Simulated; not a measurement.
# Zr across functionals

```yaml
crystal:
  lattice:
    - [-1.79085, 1.79085, 1.79085]
    - [1.79085, -1.79085, 1.79085]
    - [1.79085, 1.79085, -1.79085]
  atoms:
    - { symbol: Zr, position: [0.00000, 0.00000, 0.00000] }
```

The cell is the one relaxed in the Materials Project (mp-41), not relaxed further here; entries there can be hypothetical.

One fixed cell is solved with several functionals by all-electron LAPW, scalar-relativistically. A positive pressure means that the functional wants a larger cell.

Numerical set-up: a Γ-centred 13×13×13 k mesh, Fermi–Dirac smearing of 0.05 eV, basis error target 0.25 meV/atom, no spin polarisation.

(1) Order the settings by the pressure that they give at this fixed cell, lowest first.
A. PBE
B. PBEsol
C. LDA
D. r²SCAN

Answers

(1) C (-7.35 GPa), B (-4.48 GPa), A (-0.61 GPa), D (-0.11 GPa).

Time and hardware: 4 timed runs behind this took 8.7 to 17 s of wall time each, on one thread of Arm Neoverse V1 (where recorded). Some hosts were shared, so the times are rough. The program was a development build.
